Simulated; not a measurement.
**In3Sb: moving Sb off its site**

In3Sb, Pm-3m, a = 4.640 Å. The structure is a Materials Project entry; whether it is the stable form wasn't checked. The program: PBEsol+D3(BJ), PAW, 420 eV, Γ-centred 10×10×10 mesh on 4 atoms, Gaussian smearing 0.15 eV; no spin polarisation.

```xyz
4
Lattice="4.6402 0.0000 0.0000 0.0000 4.6402 0.0000 0.0000 0.0000 4.6402" Properties=species:S:1:pos:R:3 pbc="T T T"
In    2.3201    2.3201    0.0000
In    2.3201    0.0000    2.3201
In    0.0000    2.3201    2.3201
Sb    0.0000    0.0000    0.0000
```

Atom 4 (Sb) moves by x along the unit vector (-0.707, -0.707, 0.000), with its periodic images; all else is held. y is the free energy of the cell over the start, F the force along the path summed over the moved atoms. Symmetry makes y even in x.

```
  x (Å) y (meV) F (eV/Å)
-0.3000        ?         ?
-0.1500     14.4      0.20
 0.0000      0.0      0.00
 0.0750      3.5     -0.09
 0.2250     34.1     -0.33
 0.2625     48.0     -0.41
```

Task: Fit y = c2 x² + c4 x⁴ to the energies of the other rows, give the force constant, and predict energy and force of the missing row.

Result: Least squares on the rows shown. y = 611.8 x² + 1228 x⁴. The force constant is 2 c2 = 1.22 eV/Å² (for all images moving together, not for a lone atom). The force −dy/dx at the missing row is 0.50 eV/Å (computed 0.51). At x = -0.3000 the fit asked for gives 65.0 meV. The run gave 65.2 meV, so the fit is 0.2 meV too low, a small miss on the scale of the series.

Cost: 6 runs of about 3.3 core-minutes in all, on Intel Xeon Platinum 8488C (Sapphire Rapids) (shared hosts).

Sb sits in a single, nearly harmonic well along this path, with no sign of off-centring. Because the site is cubic, the quadratic term is the same in every direction, so the force constant of 1.22 eV/Å² also means that the undisplaced site is a local minimum against any small rigid shift of the Sb sublattice within the fixed In framework. Only the quartic term depends on direction.

The Sb–Sb distances don't change in such a shift, so the restoring force reflects the changing Sb–In contacts and the response of the electrons to them. The path points straight at one In neighbour and away from the opposite one. Inversion symmetry cancels the odd terms, and the positive quartic term probably reflects the steep short-range repulsion on the compressed side, which outweighs the softening of the stretched contact. An Sb lone pair evidently doesn't drive a polar shift here. Coupled In motion or displacements that differ from cell to cell could still lower the energy.
